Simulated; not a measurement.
The system is MnIr.

```
CELL_PARAMETERS angstrom
2.72590 0.00000 0.00000
0.00000 2.72590 0.00000
0.00000 0.00000 3.64300
ATOMIC_POSITIONS crystal
Ir 0.00000 0.00000 0.00000
Mn 0.50000 0.50000 0.50000
```

Alike in all runs: program unnamed; functional PBEsol; potentials or basis all-electron LAPW, scalar-relativistic; cutoff 280 eV (chosen from the basis error); basis error allowed 0.001 eV/atom; k mesh 7 × 7 × 6; occupations fermi-dirac, width 0.05 eV.

Starts and where they ended:

```tsv
start	free energy over the lowest (meV/atom)	net moment (μB)	site or absolute moments (μB)	gap
collinear spin, ferrimagnetic start of up to 2 μB	0.0	-1.56	Ir +0.11; Mn -1.67	none (metal or under the smearing width)
non-collinear spin, antiferromagnetic start of up to 4 μB	0.0	1.56	absolute 1.86	none (metal or under the smearing width)
no spin polarisation	72.0	-	-	none (metal or under the smearing width)
collinear spin, ferromagnetic start of up to 4 μB	0.0	1.56	Ir -0.11; Mn +1.67	none (metal or under the smearing width)
non-collinear spin, random start of up to 1.06 μB	0.0	1.56	absolute 1.86	none (metal or under the smearing width)
collinear spin, random start of up to 1.06 μB	0.0	-1.55	Ir +0.11; Mn -1.67	none (metal or under the smearing width)
collinear spin, antiferromagnetic start of up to 4 μB	0.0	-1.56	Ir +0.11; Mn -1.67	none (metal or under the smearing width)
```

Allowing spin polarisation gains 72 meV/atom. A still lower state may exist.

Caveats: the k mesh is thin for a metal, which can move the energy by tens of meV per atom; the cell is far from rest, so the order of the states can change on relaxing; the magnetic state may not be the lowest (some runs); the starting moments weren't kept (some runs).

Run times: 7 timed runs behind this (PBEsol single point; inputs of 2 atoms) needed 8 s to 2 min of wall time each (median 27 s), on 2 threads of Arm Neoverse V2. Launch command: `dft run input.yaml --threads 2 --pin off --max-ram 6144MiB --backend cpu --events-out ev --progress --plain --runs-dir out`. The hosts were shared, and the program was a development build.
